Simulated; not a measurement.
# Cu: the effect of functional

Cu:

```
Cu
1.0
     1.21846   -3.97638    0.00000
     1.21846    3.97638    0.00000
     0.00000    0.00000    2.47550
Cu
2
Direct
  0.86613 0.13387 0.75000
  0.13387 0.86613 0.25000
```

This isn't the form of Cu at room conditions, which is fcc.

Alike in all runs:

* Program: an electronic-structure code
* Task: band structure
* Potentials or basis: all-electron LAPW, scalar-relativistic
* Basis error allowed: 0.001 eV/atom
* k mesh: 11 × 11 × 11
* Occupations: fermi-dirac, width 0.05 eV
* Spin: no spin polarisation

```tsv
functional	cutoff	pressure (GPa)	largest force (eV/Å)
PBEsol	329 eV (chosen from the basis error)	-1.5	0.01
LDA	330 eV (chosen from the basis error)	-7.6	0.04
r2SCAN	329 eV (chosen from the basis error)	?	?
```

Problem. What does the run with functional r2SCAN give?

Solution. Pressure 0.2 GPa; largest force 0.01 eV/Å.

Runs at the PBE level aren't shown here.

Cost: 3 timed runs behind this (inputs of 2 atoms) took 51 s to 2.4 min of wall time each, on one thread of AMD EPYC 7R43 (Zen 3) or Intel Xeon at 2.5 GHz (Skylake/Cascade Lake). The hosts were shared, and the program was a development build.
